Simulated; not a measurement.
LaBi:

```
Bi La
1.0
     0.00000    3.28250    3.28250
     3.28250    0.00000    3.28250
     3.28250    3.28250    0.00000
Bi La
1 1
Direct
  0.50000 0.50000 0.50000
  0.00000 0.00000 0.00000
```

| Property | Result |
| --- | --- |
| Program | unnamed code |
| Task | relaxation of cell and atoms |
| Functional | BLYP |
| Dispersion | D4 |
| Potentials or basis | built-in PAW |
| Cutoff | 420 eV (not typed: the program's choice for these potentials) |
| k mesh | 7 × 7 × 7 |
| Occupations | fermi-dirac, width 0.05 eV |
| Spin | no spin polarisation |

At the start: volume 35.37 Å³/atom.

Question: How do energy, volume and symmetry change on relaxing?

Answer: It ends after 5 steps and the volume is 36.73 Å³/atom (+3.8 %); space group Fm-3m (No. 225, to 0.05 Å).

The path:
| step | energy change (eV) | largest force (eV/Å) | volume (Å³) |
| --- | --- | --- | --- |
| 1 | 0.0000 | 0.0000 | 70.74 |
| 2 | -0.0102 | 0.0000 | 75.15 |
| 3 | -0.0162 | 0.0000 | 73.56 |
| 4 | -0.0162 | 0.0000 | 73.45 |
| 5 | -0.0165 | 0.0000 | 73.45 |

Final structure:
```
Bi La
1.0
     0.00000    3.32398    3.32398
     3.32398    0.00000    3.32398
     3.32398    3.32398    0.00000
Bi La
1 1
Direct
  0.50000 0.50000 0.50000
  0.00000 0.00000 0.00000
```

Caveat: the plane-wave basis is chosen anew once the cell has moved, so the energies of steps on either side of that aren't comparable; the PAW data sets come from PBE, with cores solved anew for the run's functional, which leaves a small shift of forces and pressure.

The BLYP+D4 cell relaxation behind this (2 atoms in its input) took 2.5 s of wall time on 2 threads of Intel Xeon 6975P-C (Granite Rapids), with a peak memory of 0.43 GiB. Command: `dft run input.yaml --threads 2 --pin off --max-ram 5632MiB --backend cpu --events-out ev --progress --plain --runs-dir out`. The host was shared, so the time is rough. The program was a development build.
